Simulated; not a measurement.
## Band structure of SrMg₂Sb₂

```yaml
crystal:
  lattice:
    - [4.70000, 0.00000, 0.00000]
    - [-2.35000, 4.07032, 0.00000]
    - [0.00000, 0.00000, 7.83000]
  atoms:
    - { symbol: Sr, position: [0.00000, 0.00000, 0.00000] }
    - { symbol: Mg, position: [0.33333, 0.66667, 0.62860] }
    - { symbol: Mg, position: [0.66667, 0.33333, 0.37140] }
    - { symbol: Sb, position: [0.33333, 0.66667, 0.25710] }
    - { symbol: Sb, position: [0.66667, 0.33333, 0.74290] }
```

Atom numbers follow the list: Sr1, Mg2, Mg3, Sb4, Sb5.

The cell is COD entry 7221201, as deposited and not checked against the literature; nothing was relaxed.

No spin–orbit coupling, which matters for the heavy atoms here.

These are results of an electronic-structure code, DFT, PBE, all-electron LAPW, scalar-relativistic, not measurements.

Numerical set-up: a Γ-centred 8×8×4 k mesh, Fermi–Dirac smearing of 0.03 eV, basis error target 1 meV/atom, no spin polarisation.

Points in fractions of the reciprocal vectors of this cell: Γ (0, 0, 0), M (0.5, 0, 0), K (0.333, 0.333, 0), A (0, 0, 0.5), L (0.5, 0, 0.5), H (0.333, 0.333, 0.5). The path joins them by straight lines in the order Γ–M–K–Γ–A–L–H–A–L; legs that retrace an earlier one aren't tabulated. Energies are in eV from the top of the valence band.

(1) Metal or insulator at this level of theory?

(2) Tabulate bands 42 to 49, counted from the lowest band of the run, along the path.

Answers

(1) An insulator or semiconductor: gap 0.98 eV, indirect from Γ to M (0.5, 0, 0).

(2) 
| k (1/Å) | point | band 42 | band 43 | band 44 | band 45 | band 46 | band 47 | band 48 | band 49 |
| --- | --- | --- | --- | --- | --- | --- | --- | --- | --- |
| 0.00 | Γ | -0.98 | -0.98 | 0.00 | 0.00 | 0.00 | 1.61 | 1.74 | 2.48 |
| 0.11 |  | -1.20 | -1.00 | -0.37 | -0.08 | -0.06 | 1.82 | 1.95 | 2.58 |
| 0.22 |  | -1.70 | -1.08 | -1.05 | -0.26 | -0.24 | 2.02 | 2.19 | 2.89 |
| 0.33 |  | -2.29 | -1.69 | -1.19 | -0.49 | -0.49 | 1.75 | 2.41 | 3.33 |
| 0.44 |  | -2.87 | -2.16 | -1.30 | -0.78 | -0.70 | 1.44 | 2.59 | 3.39 |
| 0.55 |  | -3.05 | -2.37 | -1.39 | -1.10 | -0.87 | 1.19 | 2.71 | 3.16 |
| 0.66 |  | -3.10 | -2.22 | -1.45 | -1.41 | -0.97 | 1.03 | 2.75 | 2.93 |
| 0.77 | M | -3.15 | -2.05 | -1.61 | -1.47 | -1.01 | 0.98 | 2.73 | 2.86 |
| 0.84 |  | -3.15 | -2.04 | -1.65 | -1.52 | -1.04 | 1.10 | 2.73 | 2.91 |
| 0.90 |  | -3.16 | -2.01 | -1.85 | -1.55 | -1.13 | 1.41 | 2.71 | 3.05 |
| 0.96 |  | -3.18 | -2.13 | -1.97 | -1.54 | -1.24 | 1.82 | 2.66 | 3.21 |
| 1.03 |  | -3.20 | -2.43 | -1.92 | -1.53 | -1.37 | 2.22 | 2.62 | 3.34 |
| 1.09 |  | -3.23 | -2.70 | -1.84 | -1.54 | -1.48 | 2.31 | 2.88 | 3.42 |
| 1.15 |  | -3.26 | -2.91 | -1.75 | -1.58 | -1.56 | 2.24 | 3.28 | 3.45 |
| 1.22 | K | -3.29 | -3.01 | -1.65 | -1.65 | -1.60 | 2.20 | 3.44 | 3.44 |
| 1.34 |  | -3.28 | -2.77 | -1.88 | -1.59 | -1.37 | 2.34 | 3.18 | 3.22 |
| 1.47 |  | -3.15 | -2.56 | -2.01 | -1.45 | -1.06 | 2.52 | 2.86 | 3.00 |
| 1.60 |  | -2.86 | -2.52 | -1.73 | -1.20 | -0.73 | 2.32 | 2.60 | 3.24 |
| 1.73 |  | -2.40 | -2.04 | -1.37 | -0.87 | -0.42 | 2.20 | 2.44 | 2.96 |
| 1.85 |  | -1.83 | -1.32 | -1.10 | -0.49 | -0.18 | 2.16 | 2.29 | 2.74 |
| 1.98 |  | -1.26 | -1.02 | -0.46 | -0.15 | -0.04 | 1.89 | 1.99 | 2.60 |
| 2.11 | Γ | -0.98 | -0.98 | 0.00 | 0.00 | 0.00 | 1.61 | 1.74 | 2.48 |
| 2.17 |  | -0.97 | -0.97 | -0.12 | -0.02 | -0.02 | 1.61 | 1.87 | 2.50 |
| 2.22 |  | -0.94 | -0.94 | -0.42 | -0.07 | -0.07 | 1.61 | 2.11 | 2.59 |
| 2.28 |  | -0.90 | -0.90 | -0.79 | -0.15 | -0.15 | 1.63 | 2.28 | 2.85 |
| 2.34 |  | -1.17 | -0.84 | -0.84 | -0.25 | -0.25 | 1.65 | 2.33 | 2.80 |
| 2.40 |  | -1.54 | -0.77 | -0.77 | -0.35 | -0.35 | 1.66 | 2.35 | 2.75 |
| 2.45 |  | -1.87 | -0.69 | -0.69 | -0.45 | -0.45 | 1.68 | 2.36 | 2.72 |
| 2.51 | A | -2.03 | -0.64 | -0.64 | -0.51 | -0.51 | 1.68 | 2.37 | 2.71 |
| 2.62 |  | -2.04 | -0.85 | -0.73 | -0.68 | -0.51 | 1.93 | 2.42 | 2.84 |
| 2.73 |  | -2.15 | -1.21 | -0.99 | -0.91 | -0.53 | 2.05 | 2.83 | 3.07 |
| 2.84 |  | -2.52 | -1.32 | -1.26 | -1.13 | -0.59 | 1.87 | 2.69 | 3.01 |
| 2.95 |  | -3.00 | -1.51 | -1.33 | -1.17 | -0.66 | 1.64 | 2.45 | 2.61 |
| 3.06 |  | -3.40 | -1.63 | -1.49 | -1.01 | -0.72 | 1.47 | 2.16 | 2.33 |
| 3.17 |  | -3.59 | -1.69 | -1.59 | -0.87 | -0.76 | 1.39 | 1.82 | 2.33 |
| 3.28 | L | -3.66 | -1.70 | -1.62 | -0.82 | -0.78 | 1.38 | 1.69 | 2.36 |
| 3.35 |  | -3.66 | -1.70 | -1.68 | -0.86 | -0.83 | 1.43 | 1.76 | 2.45 |
| 3.41 |  | -3.63 | -1.83 | -1.71 | -1.05 | -0.85 | 1.55 | 1.95 | 2.64 |
| 3.47 |  | -3.59 | -2.03 | -1.75 | -1.25 | -0.90 | 1.69 | 2.14 | 2.74 |
| 3.54 |  | -3.55 | -2.23 | -1.90 | -1.34 | -0.96 | 1.83 | 2.21 | 3.00 |
| 3.60 |  | -3.50 | -2.41 | -2.09 | -1.32 | -1.04 | 1.97 | 2.21 | 3.28 |
| 3.66 |  | -3.46 | -2.53 | -2.25 | -1.26 | -1.11 | 2.08 | 2.18 | 3.45 |
| 3.73 | H | -3.44 | -2.57 | -2.30 | -1.19 | -1.19 | 2.15 | 2.15 | 3.49 |
| 3.85 |  | -3.45 | -2.43 | -2.12 | -1.32 | -1.06 | 2.09 | 2.11 | 3.46 |
| 3.98 |  | -3.39 | -2.11 | -1.72 | -1.41 | -1.02 | 2.08 | 2.08 | 3.48 |
| 4.11 |  | -3.16 | -1.72 | -1.41 | -1.29 | -1.10 | 2.16 | 2.23 | 3.15 |
| 4.24 |  | -2.70 | -1.42 | -1.24 | -1.19 | -0.93 | 2.33 | 2.46 | 2.96 |
| 4.36 |  | -2.23 | -1.25 | -1.16 | -0.82 | -0.71 | 2.39 | 2.47 | 3.12 |
| 4.49 |  | -2.04 | -0.88 | -0.84 | -0.61 | -0.56 | 2.01 | 2.42 | 2.87 |
| 4.62 | A | -2.03 | -0.64 | -0.64 | -0.51 | -0.51 | 1.68 | 2.37 | 2.71 |

Run time: the run behind this (5 atoms in its input) took 50 s on 2 threads of Arm Neoverse V1. Launch command: `dft run input.yaml --threads 2 --pin off --max-ram 6144MiB --backend cpu --events-out ev --progress --plain --runs-dir out`. The host was shared with other jobs. The program was a development build.
